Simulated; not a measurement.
## Stress against strain in BaTiO3

```yaml
crystal:
  lattice:
    - [3.99980, 0.00000, 0.00000]
    - [0.00000, 3.99980, 0.00000]
    - [0.00000, 0.00000, 4.01800]
  atoms:
    - { symbol: Ba, position: [0.00000, 0.00000, 0.00000] }
    - { symbol: Ti, position: [0.50000, 0.50000, 0.50000] }
    - { symbol: O, position: [0.50000, 0.50000, 0.00000] }
    - { symbol: O, position: [0.50000, 0.00000, 0.50000] }
    - { symbol: O, position: [0.00000, 0.50000, 0.50000] }
```

Atom numbers follow the list: Ba1, Ti2, O3, O4, O5.

The cell is COD entry 2100860, as deposited and not checked against the literature; nothing was relaxed.

No spin–orbit coupling, which matters for the heavy atoms here.

The calculation used DFT, PBE, all-electron LAPW, scalar-relativistic.

Settings: a Γ-centred 7×7×7 k mesh, Fermi–Dirac smearing of 0.03 eV, basis error target 1 meV/atom, no spin polarisation.

The strain is applied along the Cartesian axes of the cell as listed (γ is the engineering shear, twice εxy = εyz = εzx). Fractional coordinates are held (clamped ions).

σ is the change of stress from the unstrained cell, whose pressure is 1.69 GPa (positive in compression); in σ tension is positive, so slopes are stress–strain coefficients at that pressure.

Only quantities that a quadratic follows smoothly over the whole series are listed; rougher ones are left out.

| γ | σxy (GPa) | σyz (GPa) |
| --- | --- | --- |
| -0.0300 | -3.70 | -3.69 |
| -0.0200 | -2.45 | -2.45 |
| -0.0100 | -1.22 | -1.22 |
| 0.0000 | 0.00 | 0.00 |
| 0.0100 | 1.21 | 1.21 |
| 0.0300 | 3.61 | 3.60 |

Task: Fit the series and read off the stiffness at zero strain.

Result: Least-squares fits y = p0 + p1 x + p2 x² to the rows give σxy (GPa): p1 = 122, p2 = -50; σyz (GPa): p1 = 122, p2 = -50.

Task: One run, at γ = 0.0200, is withheld. Predict its row.

Result: The fits give 2.42, 2.41; the run gave 2.41, 2.41.

Cost: 7 timed runs behind this (inputs of 5 atoms) took 29 to 58 s of wall time each (median 42 s), on 2 threads of Intel Xeon 6975P-C (Granite Rapids). Launch command: `dft run input.yaml --threads 2 --pin off --max-ram 6144MiB --backend cpu --events-out ev --progress --plain --runs-dir out`. The hosts were shared, so the times are rough. The program was a development build.
